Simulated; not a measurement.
Here is a calculation.

File input.yaml:

```yaml
crystal:
  lattice:
    - [2.3988000139, 1.3849478338, 4.4627087]
    - [-2.3988000139, 1.3849478338, 4.4627087]
    - [0.0, -2.7698956675, 4.4627087]
  atoms:
    - { symbol: Al, position: [0.69319815, 0.69319815, 0.69319815] }
    - { symbol: Al, position: [0.30680185, 0.30680185, 0.30680185] }
    - { symbol: Al, position: [0.5, 0.5, 0.5] }
    - { symbol: Al, position: [0.0, 0.0, 0.0] }
    - { symbol: O, position: [0.10797252, 0.39603771, 0.72036147] }
    - { symbol: O, position: [0.27963853, 0.89202748, 0.60396229] }
    - { symbol: O, position: [0.60396229, 0.27963853, 0.89202748] }
    - { symbol: O, position: [0.39603771, 0.72036147, 0.10797252] }
    - { symbol: O, position: [0.72036147, 0.10797252, 0.39603771] }
    - { symbol: O, position: [0.89202748, 0.60396229, 0.27963853] }
hamiltonian:
  xc: revpbe
  pseudopotentials: { kind: paw }
  dispersion: d4
kpoints:
  mp_grid: { grid: [5, 5, 5] }
scf:
  occupations: { method: fermi_dirac, width: 0.05 }
output:
  forces: true
  stress: true
  eigenvalues: true
relax:
  f_tol: 0.01
  max_steps: 40
  cell: { stress_tol: 0.05 }
```

Potentials or basis: built-in PAW.

The run is started by

```sh
$ dft run input.yaml --threads 4 --pin off --max-ram 11264MiB --backend cpu --events-out ev --progress --plain --runs-dir out
```

(1) Estimate the band gap on the k mesh.

(2) Estimate the relaxed cell.

(3) Estimate the space group after relaxing (to 0.05 Å).

(4) Estimate the relaxed volume.

Results:

(1) 6.06 eV, direct.

(2) a = 5.250 Å, b = 5.250 Å, c = 5.250 Å, α = 54.53°, β = 54.53°, γ = 54.53°.

(3) R-3 (No. 148).

(4) 8.93 Å³/atom.

Caveat: odd divisions of the mesh miss points on the zone boundary, where band edges often lie, so the gap on the mesh can be too wide; the plane-wave basis is chosen anew once the cell has moved, so the energies of steps on either side of that aren't comparable; the pressure holds a Pulay correction of +0.8 GPa for the finite cutoff; the PAW data sets come from PBE, with cores solved anew for the run's functional, which leaves a small shift of forces and pressure.

Run time: a run of the revPBE+D4 cell relaxation behind this (10 atoms in its input) took 16 s of wall time on 4 threads of AMD EPYC 7R43 (Zen 3), with a peak memory of 0.43 GiB. The host was shared, and the program was a development build.
